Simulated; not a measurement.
CsCl: all-electron results

```
Cs Cl
1.0
     0.00000    3.51000    3.51000
     3.51000    0.00000    3.51000
     3.51000    3.51000    0.00000
Cs Cl
1 1
Direct
  0.00000 0.00000 0.00000
  0.50000 0.50000 0.50000
```

Atoms are numbered in the order listed.

The cell is COD entry 9008620, as deposited and not checked against the literature; nothing was relaxed.

Spin–orbit coupling is left out, though it moves levels of the heavy atoms by tenths of an eV or more.

All numbers are computed: DFT, PBE, all-electron LAPW, scalar-relativistic; DFT, PBE, PAW with the program's default frozen-core files, scalar-relativistic.

For LAPW: a Γ-centred 6×6×6 k mesh, Fermi–Dirac smearing of 0.02 eV, basis error target 0.5 meV/atom, no spin polarisation. PAW takes a cutoff of 420 eV at this cell. The runs share mesh, smearing and spin set-up. Values come from LAPW unless marked.

```yaml
Pressure_at_this_cell: 0.32 GPa
Volume_per_atom: 43.24 Å³
```

Problem. Predict this quantity. Bader charges (from the PAW run).

Solution. Cs1 +0.84, Cl2 -0.84 e.

Problem. Give the computed value. Band gap.

Solution. 4.91 eV.

Problem. Löwdin charges (with 0.07 e of the cell spilling out of the atomic basis, so their sizes and signs hang on that basis): what does the calculation give?

Solution. Cs1 0.81, Cl2 -0.74 e.

Of two timed runs behind this (inputs of 2 atoms), the shorter took 5.9 s of wall time and the longer 9.3 s, on one thread (processor not recorded). The program was a development build.
